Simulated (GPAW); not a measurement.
# ZrPbO3 (Pm-3m) in GPAW: a series of runs

The runs below take ZrPbO3 through dielectric tensor, phonons, equation of state, single point, with PBE, LDA, r2SCAN, TB-mBJ.

Everything below comes from runs of GPAW 26.7.0. Logs are shortened: lines on timing, memory, paths and dates and some standing lists are left out, and cuts for length are marked. The log counts tension as positive stress, the text compression.

## 1. The crystal as given

The structure is cubic, space group Pm-3m (No. 221). The conventional cell has a = 4.209 Å, b = 4.209 Å, c = 4.209 Å, α = 90.00°, β = 90.00°, γ = 90.00°. Around Pb (site symmetry m-3m) lie 12 O at 2.98 Å. Around Zr (site symmetry m-3m) lie 6 O at 2.10 Å. O (site symmetry 4/mmm) has 2 Zr at 2.10 Å as nearest neighbours.

The cell is a database's computed one.

## 2. Dielectric tensor, PBE

Contents of run.py:

```python
import numpy as np
from ase import Atoms
from ase.dft.bandgap import bandgap
from ase.io import write
from gpaw import GPAW, PW
from gpaw.response.df import DielectricFunction

atoms = Atoms(['Pb', 'Zr', 'O', 'O', 'O'],
              cell=[[4.208933, 0.0, 0.0],
                    [0.0, 4.208933, 0.0],
                    [0.0, 0.0, 4.208933]],
              scaled_positions=[[0.5, 0.5, 0.5],
                                [0.0, 0.0, 0.0],
                                [0.0, 0.5, 0.0],
                                [0.0, 0.0, 0.5],
                                [0.5, 0.0, 0.0]],
              pbc=True)

calc = GPAW(mode=PW(600),
            xc='PBE',
            kpts={'size': (5, 5, 5), 'gamma': True},
            occupations={'name': 'fermi-dirac', 'width': 0.001},
            nbands=38,
            convergence={'density': 1e-06},
            maxiter=150,
            txt='gpaw.txt')
atoms.calc = calc
energy = atoms.get_potential_energy()
calc.write('gs.gpw')
write('result.traj', atoms)
print(f'Energy: {energy:.6f} eV')
print('Fermi level:', round(calc.get_fermi_level(), 4), 'eV')
print(f'Gap: {bandgap(calc)[0]:.4f} eV, direct: {bandgap(calc, direct=True)[0]:.4f} eV')

for size in [(11, 11, 11), (16, 16, 16)]:
    name = 'x'.join(str(n) for n in size)
    dense = calc.fixed_density(kpts={'size': size, 'gamma': True},
                               nbands=68, convergence={'bands': 62, 'eigenstates': 1e-7},
                               update_fermi_level=True, txt=f'dense-{name}.txt')
    dense.write(f'{name}.gpw', mode='all')
    df = DielectricFunction(f'{name}.gpw', frequencies=np.array([0.0]), hilbert=False, eta=0.001,
                            ecut=80, nbands=62, intraband=False, txt=f'df-{name}.txt')
    for xc in ['RPA', 'ALDA', 'LR0.2']:
        for direction in ['x', 'y', 'z', [0, 1, 1], [1, 0, 1], [1, 1, 0]]:
            e0, e = df.get_macroscopic_dielectric_constant(xc=xc, direction=direction)
            print(f'{name} {xc} {direction}: {e0:.4f} without, {e:.4f} with local fields')
```

Potentials or basis: GPAW PAW data sets (gpaw-data 1.2.1), pw.

The run is started by

```bash
$ OMP_NUM_THREADS=1 python run.py
```

gpaw.txt:

```text
__  _  _
 | _ |_)|_||  |
 |__||  | ||/\| - 26.7.0

Input parameters:
  mode=PW(ecut=600.0),
  convergence={'density': 1e-06},
  kpts=MonkhorstPack(size=(5, 5, 5), gamma=True),
  maxiter=150,
  nbands=38,
  occupations=Occupations(name='fermi-dirac', width=0.001),
  xc=XC(name='PBE')

Diagonalizing LCAO Hamiltonian
Converting LCAO to pw mode
    .---------.
   /|         |
  / |         |
 *  |         |
 |  |  Pb     |
 |  .---------.
 O /         /
 |/         /
 Zr---O----*

Atoms  # Å, Bohr magnetons
|   | symbol |        x |        y |        z |    initial magnetic moments |
|---|--------|----------|----------|----------|-----------------------------|
| 0 |     Pb | 2.104467 | 2.104467 | 2.104467 | ( 0.0000,  0.0000,  0.0000) |
| 1 |     Zr | 0.000000 | 0.000000 | 0.000000 | ( 0.0000,  0.0000,  0.0000) |
| 2 |      O | 0.000000 | 2.104467 | 0.000000 | ( 0.0000,  0.0000,  0.0000) |
| 3 |      O | 0.000000 | 0.000000 | 2.104467 | ( 0.0000,  0.0000,  0.0000) |
| 4 |      O | 2.104467 | 0.000000 | 0.000000 | ( 0.0000,  0.0000,  0.0000) |

Unit cell  # Å
| periodic |        x |        y |        z |  lengths |    angles |
|----------|----------|----------|----------|----------|-----------|
|      yes | 4.208933 | 0.000000 | 0.000000 | 4.208933 | 90.000000 |
|      yes | 0.000000 | 4.208933 | 0.000000 | 4.208933 | 90.000000 |
|      yes | 0.000000 | 0.000000 | 4.208933 | 4.208933 | 90.000000 |

Number of symmetries: 48
Symmetry operations  # r_c * U_cc + t_c -> r_c
|    | kind |            matrix            |
|----|------|------------------------------|
|  0 |  E   |  1, 0, 0,  0, 1, 0,  0, 0, 1 |
|  1 |  σ   |  1, 0, 0,  0, 1, 0,  0, 0,-1 |
|  2 |  σ   |  1, 0, 0,  0, 0, 1,  0, 1, 0 |
|  3 |  C4  |  1, 0, 0,  0, 0, 1,  0,-1, 0 |
|  4 |  C4  |  1, 0, 0,  0, 0,-1,  0, 1, 0 |
|  5 |  σ   |  1, 0, 0,  0, 0,-1,  0,-1, 0 |
|  6 |  σ   |  1, 0, 0,  0,-1, 0,  0, 0, 1 |
|  7 |  C2  |  1, 0, 0,  0,-1, 0,  0, 0,-1 |
|  8 |  σ   |  0, 1, 0,  1, 0, 0,  0, 0, 1 |
|  9 |  C2  |  0, 1, 0,  1, 0, 0,  0, 0,-1 |
| 10 |  C3  |  0, 1, 0,  0, 0, 1,  1, 0, 0 |
| 11 |  S6  |  0, 1, 0,  0, 0, 1, -1, 0, 0 |
| 12 |  S6  |  0, 1, 0,  0, 0,-1,  1, 0, 0 |
| 13 |  C3  |  0, 1, 0,  0, 0,-1, -1, 0, 0 |
| 14 |  C4  |  0, 1, 0, -1, 0, 0,  0, 0, 1 |
| 15 |  S4  |  0, 1, 0, -1, 0, 0,  0, 0,-1 |
| 16 |  C3  |  0, 0, 1,  1, 0, 0,  0, 1, 0 |
| 17 |  S6  |  0, 0, 1,  1, 0, 0,  0,-1, 0 |
| 18 |  σ   |  0, 0, 1,  0, 1, 0,  1, 0, 0 |
| 19 |  C4  |  0, 0, 1,  0, 1, 0, -1, 0, 0 |
| 20 |  C2  |  0, 0, 1,  0,-1, 0,  1, 0, 0 |
| 21 |  S4  |  0, 0, 1,  0,-1, 0, -1, 0, 0 |
| 22 |  S6  |  0, 0, 1, -1, 0, 0,  0, 1, 0 |
| 23 |  C3  |  0, 0, 1, -1, 0, 0,  0,-1, 0 |
| 24 |  S6  |  0, 0,-1,  1, 0, 0,  0, 1, 0 |
| 25 |  C3  |  0, 0,-1,  1, 0, 0,  0,-1, 0 |
| 26 |  C4  |  0, 0,-1,  0, 1, 0,  1, 0, 0 |
| 27 |  σ   |  0, 0,-1,  0, 1, 0, -1, 0, 0 |
| 28 |  S4  |  0, 0,-1,  0,-1, 0,  1, 0, 0 |
| 29 |  C2  |  0, 0,-1,  0,-1, 0, -1, 0, 0 |
| 30 |  C3  |  0, 0,-1, -1, 0, 0,  0, 1, 0 |
[... 79 lines left out ...]
    |   6s |  2.000 |     -11.969 |    1.259 |
    |   6p |  2.000 |      -3.506 |    1.275 |
    |   5d | 10.000 |     -21.211 |    1.217 |
    |    s |        |      15.243 |    1.259 |
    |    p |        |      23.705 |    1.275 |
    |    d |        |       6.001 |    1.217 |

    Using partial waves for Pb as LCAO basis

  Zr:
    name:    Zirconium
    Z:       40.0
    valence: 12
    core:    28
    charge:  0.0  # [|e|]
    compensation charges:
      type: gauss
      rc: 0.40  # [Å]
      lmax: 2
    cutoffs:
      filter: 2.39  # [Å]
      core: 1.59  # [Å]
    projectors
    | kind |    occ | energy [eV] | rcut [Å] |
    |------|--------|-------------|----------|
    |   4s |  2.000 |     -54.478 |    1.323 |
    |   5s |  2.000 |      -4.438 |    1.323 |
    |   4p |  6.000 |     -32.467 |    1.334 |
    |   5p |  0.000 |      -1.470 |    1.334 |
    |   4d |  2.000 |      -3.600 |    1.244 |
    |    d |        |      23.611 |    1.244 |

    Using partial waves for Zr as LCAO basis

  O:
    name:    Oxygen
    Z:       8.0
    valence: 6
    core:    2
    charge:  0.0  # [|e|]
    compensation charges:
      type: gauss
      rc: 0.21  # [Å]
      lmax: 2
    cutoffs:
      filter: 1.17  # [Å]
      core: 0.83  # [Å]
    projectors
    | kind |    occ | energy [eV] | rcut [Å] |
    |------|--------|-------------|----------|
    |   2s |  2.000 |     -23.961 |    0.688 |
    |   2p |  4.000 |      -9.029 |    0.598 |
    |    s |        |       3.251 |    0.688 |
    |    p |        |      18.182 |    0.598 |
    |    d |        |       0.000 |    0.619 |

    Using partial waves for O as LCAO basis

Reference energy: -671290.591503  # eV

eigensolver:
  PPCG
  Converge bands: occupied
  niter=2

density mixing:
  MSR1-Mixer
  Pratt-step length: 0.05
  Maximum mixing coefficient: 0.75
  Old densities: 10
  SVD Regularization: 0.005
  Good broyden scale: 1.0
  Trust region scale: 1.0
  Backstep threshold: 4.0
  History deletion threshold: 6.0
  Fourier metric: weight=20.0, sigma=0.015

occupation numbers:
  Fermi-Dirac:
    width: 0.0010  # eV

poisson solver:
  ecut: 4800.0  # eV

xc functional:
  name: PBE with 2 nearest neighbor stencil

convergence criteria:
- Maximum integral of absolute [dens]ity change: 1e-06 electrons / valence electron
- Maximum [total energy] change in last 3 cyles: 0.0005 eV / valence electron
- Maximum integral of absolute [eigenst]ate change: 4e-08 eV^2 / valence electron
maximum number of iterations: 150

SCF iterations
|iter     | |      energy | eigst |  dens |
|---------|-|-------------|-------|-------|
|iter:   1| |  -45.514536 | +0.19 |       |
|iter:   2| |  -43.564464 | -1.31 | -0.85 |
|iter:   3| |  -38.891693 | -0.66 | -0.91 |
|iter:   4| |  -38.818652 | -2.22 | -1.47 |
|iter:   5| |  -38.802779 | -2.92 | -1.70 |
|iter:   6| |  -38.803716c| -4.17 | -2.44 |
|iter:   7| |  -38.803942c| -5.06 | -2.88 |
|iter:   8| |  -38.803937c| -6.30 | -3.76 |
|iter:   9| |  -38.803937c| -7.46c| -4.28 |
|iter:  10| |  -38.803937c| -8.21c| -5.03 |
|iter:  11| |  -38.803937c| -8.77c| -5.86 |
|iter:  12| |  -38.803937c| -9.39c| -6.47c|

Converged in 12 steps
Energy contributions relative to reference atoms: (reference = -671290.591503)

Energy contributions:
  Kinetic:          37.143448
  Coulomb:         -43.525797
  Zero:              0.516342
  External:          0.000000
  Xc:              -32.937930
  Entropy:          -0.000000
  Spinorbit:         0.000000
  ----------------------------
  Free energy:     -38.803937
  Extrapolated:    -38.803937

dipole moment: (-39.019204, -39.019204, -39.019204)  # |e|*Ang

Fermi level: 6.216
Eigenvalues  # (at kpt = [0.000, 0.000, 0.000])
| band index |      eig [eV] | occ [0-2] |
|------------|---------------|-----------|
|          0 |       -41.403 |     2.000 |
|        ... |               |           |
|         14 |         3.355 |     2.000 |
|         15 |         3.355 |     2.000 |
|         16 |         4.854 |     2.000 |
|         17 |         4.854 |     2.000 |
|         18 |         4.854 |     2.000 |
|         19 |         5.331 |     2.000 |
[... 8 lines left out ...]
|         28 |        12.929 |     0.000 |
|         29 |        12.929 |     0.000 |
|        ... |               |           |
|         37 |        23.254 |     0.000 |

Gap: 2.766 eV
Transition (v -> c):
  (s=0, k=9, n=21, [0.40, 0.40, 0.40]) -> (s=0, k=4, n=22, [0.40, 0.00, 0.00])
Direct/indirect transitions are different
Direct gap: 3.025 eV
Transition at: (s=0, k=4, n=21, [0.40, 0.00, 0.00])
# Writing to gs.gpw (mode='')
```

stdout:

```text
Energy: -38.803937 eV
Fermi level: 6.2158 eV
Gap: 2.7660 eV, direct: 3.0250 eV
11x11x11 RPA x: 6.8512 without, 6.4754 with local fields
11x11x11 RPA y: 6.8512 without, 6.4754 with local fields
11x11x11 RPA z: 6.8512 without, 6.4754 with local fields
[... 22 lines left out ...]
16x16x16 ALDA y: 6.8515 without, 6.6811 with local fields
16x16x16 ALDA z: 6.8515 without, 6.6811 with local fields
16x16x16 ALDA [0, 1, 1]: 6.8515 without, 6.6811 with local fields
16x16x16 ALDA [1, 0, 1]: 6.8515 without, 6.6811 with local fields
16x16x16 ALDA [1, 1, 0]: 6.8515 without, 6.6811 with local fields
16x16x16 LR0.2 x: 6.8515 without, 7.0038 with local fields
16x16x16 LR0.2 y: 6.8515 without, 7.0038 with local fields
16x16x16 LR0.2 z: 6.8515 without, 7.0038 with local fields
16x16x16 LR0.2 [0, 1, 1]: 6.8515 without, 7.0038 with local fields
16x16x16 LR0.2 [1, 0, 1]: 6.8515 without, 7.0038 with local fields
16x16x16 LR0.2 [1, 1, 0]: 6.8515 without, 7.0038 with local fields
```

Wall time 17 min (1 thread of Intel Xeon Platinum 8488C (Sapphire Rapids), shared host); peak memory 2.3 GiB.

Results:

| Quantity | Value |
| --- | --- |
| Free energy | -38.8039 eV |
| Band gap on the k mesh | 2.77 eV, indirect (least direct gap 3.02 eV) |
| Electronic dielectric tensor (diagonal) | 6.48 |

Electronic dielectric tensor:
```
6.48 0.00 0.00
0.00 6.48 0.00
0.00 0.00 6.48
```

Caveat: the long-wavelength limit can be off by several per cent where d states take part; spin-orbit coupling is left out, which as a rule narrows the gap of such compounds by several tenths of an eV. Expect the measured gap to be larger: semilocal functionals such as PBE lack the derivative discontinuity.

## 3. Phonons, LDA

Contents of run.py:

```python
import json
import numpy as np
from ase import Atoms
from ase.constraints import FixSymmetry
from ase.filters import FrechetCellFilter
from ase.io import read, write
from ase.optimize import BFGS
from phonopy import Phonopy
from phonopy.structure.atoms import PhonopyAtoms
from gpaw import GPAW, PW, setup_paths

setup_paths.insert(0, '.')

atoms = read('ZrPbO3.cif')

calc = GPAW(mode=PW(800),
            xc='LDA',
            kpts={'size': (6, 6, 6), 'gamma': True},
            occupations={'name': 'fermi-dirac', 'width': 0.05},
            nbands=38,
            convergence={'density': 1e-06, 'eigenstates': 1e-09},
            maxiter=150,
            txt='gpaw.txt')
atoms.calc = calc
atoms.set_constraint(FixSymmetry(atoms))
BFGS(FrechetCellFilter(atoms), trajectory='relax.traj', logfile='-').run(fmax=0.005, steps=40)
atoms.set_constraint()
energy = atoms.get_potential_energy()
forces = atoms.get_forces()
stress = atoms.get_stress()
calc.write('gs.gpw')
write('result.traj', atoms)
print('Cell:', atoms.cell.cellpar().round(4))
print(atoms.get_scaled_positions().round(5))

def force_constants(scale):
    unit = PhonopyAtoms(symbols=atoms.get_chemical_symbols(), cell=atoms.cell[:] * scale**(1 / 3),
                        scaled_positions=atoms.get_scaled_positions())
    ph = Phonopy(unit, supercell_matrix=np.diag([1, 1, 1]), primitive_matrix=np.eye(3), symprec=1e-4)
    ph.generate_displacements(distance=0.01)
    forces = []
    for i, sc in enumerate(ph.supercells_with_displacements):
        a = Atoms(sc.symbols, cell=sc.cell, scaled_positions=sc.scaled_positions, pbc=True)
        c = GPAW(mode=PW(680),
                 xc='LDA',
                 kpts={'size': (6, 6, 6), 'gamma': True},
                 occupations={'name': 'fermi-dirac', 'width': 0.05},
                 nbands=38,
                 convergence={'density': 1e-06, 'eigenstates': 1e-09},
                 maxiter=150,
                 txt=f'disp-{scale:.3f}-{i:02d}.txt')
        a.calc = c
        f = a.get_forces()
        forces.append(f - f.mean(axis=0))
        print(f'displacement {i}: drift', f.mean(axis=0).round(5), flush=True)
    ph.forces = forces
    ph.produce_force_constants()
    ph.symmetrize_force_constants()
    return ph

qpoints = [[0.0, 0.0, 0.0]]
results = {}
for scale in [1.0]:
    ph = force_constants(scale)
    ph.run_qpoints(qpoints)
    nu = ph.qpoints.frequencies * 33.35641  # THz to cm^-1
    results[f'{scale:.3f}'] = nu.tolist()
    for qp, f in zip(qpoints, nu):
        print(scale, np.round(qp, 4), f.round(2))
json.dump(results, open('phonons.json', 'w'))
```

Contents of ZrPbO3.cif:

```cif
data_ZrPbO3
_cell_length_a 4.20893300
_cell_length_b 4.20893300
_cell_length_c 4.20893300
_cell_angle_alpha 90.00000000
_cell_angle_beta 90.00000000
_cell_angle_gamma 90.00000000
_space_group_name_H-M_alt 'P1'
_space_group_name_Hall 'P 1'
_space_group_IT_number 1
loop_
_space_group_symop_operation_xyz
'x,y,z'
loop_
_atom_site_label
_atom_site_type_symbol
_atom_site_symmetry_multiplicity
_atom_site_Wyckoff_symbol
_atom_site_fract_x
_atom_site_fract_y
_atom_site_fract_z
_atom_site_occupancy
Pb1 Pb 1 a 0.5000000000 0.5000000000 0.5000000000 1
Zr1 Zr 1 a 0.0000000000 0.0000000000 0.0000000000 1
O1 O 1 a 0.0000000000 0.5000000000 0.0000000000 1
O2 O 1 a 0.0000000000 0.0000000000 0.5000000000 1
O3 O 1 a 0.5000000000 0.0000000000 0.0000000000 1
```

Potentials or basis: PAW data sets generated in the run's folder for this functional, pw.

The run is started by

```bash
$ gpaw-setup -f LDA O Pb Zr
$ OMP_NUM_THREADS=1 python run.py
```

gpaw.txt:

```text
__  _  _
 | _ |_)|_||  |
 |__||  | ||/\| - 26.7.0

Input parameters:
  mode=PW(ecut=800.0),
  convergence={'density': 1e-06, 'eigenstates': 1e-09},
  kpts=MonkhorstPack(size=(6, 6, 6), gamma=True),
  maxiter=150,
  nbands=38,
  occupations=Occupations(name='fermi-dirac', width=0.05),
  xc=XC(name='LDA')

Diagonalizing LCAO Hamiltonian
Converting LCAO to pw mode
    .---------.
   /|         |
  / |         |
 *  |         |
 |  |  Pb     |
 |  .---------.
 O /         /
 |/         /
 Zr---O----*
[... 283 lines left out ...]
Gap: 2.155 eV
Transition (v -> c):
  (s=0, k=16, n=21, [0.50, 0.50, 0.00]) -> (s=0, k=10, n=22, [0.50, 0.00, 0.00])
Direct/indirect transitions are different
Direct gap: 2.290 eV
Transition at: (s=0, k=10, n=21, [0.50, 0.00, 0.00])

[... 977 lines left out ...]

Number of symmetries: 48
Symmetry operations  # r_c * U_cc + t_c -> r_c
|    | kind |            matrix            |
|----|------|------------------------------|
|  0 |  E   |  1, 0, 0,  0, 1, 0,  0, 0, 1 |
|  1 |  σ   |  1, 0, 0,  0, 1, 0,  0, 0,-1 |
|  2 |  σ   |  1, 0, 0,  0, 0, 1,  0, 1, 0 |
|  3 |  C4  |  1, 0, 0,  0, 0, 1,  0,-1, 0 |
|  4 |  C4  |  1, 0, 0,  0, 0,-1,  0, 1, 0 |
|  5 |  σ   |  1, 0, 0,  0, 0,-1,  0,-1, 0 |
|  6 |  σ   |  1, 0, 0,  0,-1, 0,  0, 0, 1 |
|  7 |  C2  |  1, 0, 0,  0,-1, 0,  0, 0,-1 |
|  8 |  σ   |  0, 1, 0,  1, 0, 0,  0, 0, 1 |
[... 196 lines left out ...]
SCF iterations
|iter     | |      energy | eigst |  dens |
|---------|-|-------------|-------|-------|
|iter:   1| |  -43.238397 | -4.13 |       |
|iter:   2| |  -43.238382 | -6.07 | -3.13 |
|iter:   3| |  -43.238368c| -5.66 | -3.17 |
|iter:   4| |  -43.238378c| -6.88 | -3.61 |
|iter:   5| |  -43.238381c| -7.66 | -3.93 |
|iter:   6| |  -43.238381c| -7.91 | -4.25 |
|iter:   7| |  -43.238381c| -9.68c| -5.47 |
|iter:   8| |  -43.238381c|-10.12c| -5.59 |
|iter:   9| |  -43.238381c|-10.99c| -6.07c|

Converged in 9 steps
Energy contributions relative to reference atoms: (reference = -670841.220531)

Energy contributions:
  Kinetic:          49.817564
  Coulomb:         -53.728769
  Zero:              0.600893
  External:          0.000000
  Xc:              -39.928069
  Entropy:          -0.000000
  Spinorbit:         0.000000
  ----------------------------
  Free energy:     -43.238381
  Extrapolated:    -43.238381
[... 40 lines left out ...]
Forces  # eV/Ang
|        x |        y |        z |
|----------|----------|----------|
|  0.00000 |  0.00000 |  0.00000 |  # Pb   0
|  0.00000 |  0.00000 |  0.00000 |  # Zr   1
|  0.00000 | -0.00000 | -0.00000 |  # O    2
| -0.00000 | -0.00000 | -0.00000 |  # O    3
| -0.00000 |  0.00000 |  0.00000 |  # O    4

# Writing to gs.gpw (mode='')
```

Wall time 9.5 min (1 thread of Intel Xeon at 2.70GHz, shared host); peak memory 0.69 GiB.

Results:

| Item | Value |
| --- | --- |
| Free energy | -43.2384 eV |
| Relaxed volume | 13.72 Å³/atom |
| Relaxed cell | a = 4.094 Å, b = 4.094 Å, c = 4.094 Å, α = 90.00°, β = 90.00°, γ = 90.00° |
| Space group after relaxing (to 0.05 Å) | Pm-3m (No. 221) |
| Pressure after relaxing | 0.0 GPa |
| Band gap on the k mesh | 2.32 eV, direct |
| Highest phonon frequency at Γ, LO-TO splitting left out | 557 cm⁻¹ |
| Most unstable mode | 147i cm⁻¹ |

Final structure:
```xyz
5
Lattice="4.0941 0.0000 0.0000 0.0000 4.0941 0.0000 0.0000 0.0000 4.0941" Properties=species:S:1:pos:R:3 pbc="T T T"
Pb    2.0471    2.0471    2.0471
Zr    0.0000    0.0000    0.0000
O     0.0000    2.0471    0.0000
O     0.0000    0.0000    2.0471
O     2.0471    0.0000    0.0000
```

Phonon frequencies in cm⁻¹ (negative: imaginary):
| q point | frequencies |
| --- | --- |
| (0.000, 0.000, 0.000) | -147 -147 -147 0 0 0 42 42 42 148 148 148 557 557 557 |

Caveat: the cutoff is short for stress and forces, so pressures can be off by a GPa or more; some modes are imaginary; the LO-TO splitting is left out; spin-orbit coupling is left out, which as a rule narrows the gap of such compounds by several tenths of an eV.

[end of part 1 of 2]
